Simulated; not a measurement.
**K3LuSi2O7: K-39 NMR of the central transition**

Cell: a Materials Project structure (computed, not necessarily an observed phase).

Space group P6_3/mmc (No. 194); a = 5.7652, c = 14.0642 Å, γ = 120.00°.

```
site  Wyckoff  site symmetry       x       y       z
  K1       4f            3m.  0.3333  0.6667  0.4084
  K5       2b           -6m2  0.0000  0.0000  0.2500
  Lu       2a           -3m.  0.0000  0.0000  0.5000
  Si       4f            3m.  0.3333  0.6667  0.8687
 O13      12k            .m.  0.3549  0.1775  0.0948
 O23       2d           -6m2  0.3333  0.6667  0.7500
```

One atom of each set is listed.

All values are calculated (DFT, r2SCAN, plane waves and PAW, scalar-relativistic, 500 eV cutoff, Γ-centred 5×5×2 k-points, Fermi–Dirac smearing 0.02 eV), not measured.

K-39 has I = 3/2 and Q = 60.30 mb (Pyykkö 2018); at 28.2 T its Larmor frequency is ν₀ = 56.1 MHz. Only the quadrupole interaction is simulated: positions count from each site's isotropic chemical shift, and J coupling is left out, as are shift anisotropy and dipolar coupling, which fast spinning averages.

Question: Simulate the second-order pattern (fast magic-angle spinning, Gaussian broadening 1 kHz) of site K1 (9 O at 2.88–3.05 Å).

Answer: The calculation gives C_Q = 5.92 MHz and η = 0.00, so ν_Q = 2.96 MHz and the centre of gravity lies at -278 ppm (-15.6 kHz).

```
offset (kHz)  height
      -40.67       0
      -39.71       0
      -38.76       3
      -37.80       4
      -36.85       4
      -35.89       4
      -34.94       5
      -33.98       5
      -33.03       5
      -32.07       5
      -31.12       5
      -30.16       5
      -29.21       5
      -28.25       5
      -27.30       6
      -26.34       6
      -25.38      11
      -24.43      66
      -23.47      70
      -22.52      48
      -21.56      41
      -20.61      37
      -19.65      35
      -18.70      33
      -17.74      33
      -16.79      32
      -15.83      32
      -14.88      32
      -13.92      33
      -12.97      33
      -12.01      35
      -11.06      37
      -10.10      39
       -9.15      43
       -8.19      50
       -7.23      63
       -6.28     100
       -5.32      66
       -4.37       3
       -3.41       0
```

An axis of threefold or higher order runs through K1, so V_zz lies along it and η is zero.

The largest force is 0.6 eV/Å, so the atoms aren't at the calculated equilibrium and relaxing them would move these values.

The run took 93 s of wall time (93 s of CPU time) and 1.8 GiB at its peak, on 1 thread of Arm Neoverse V2 (aarch64; 8 cores open to the job, memory cap 2.5 GiB, no GPU), a shared host with a load of 0.4 a core.
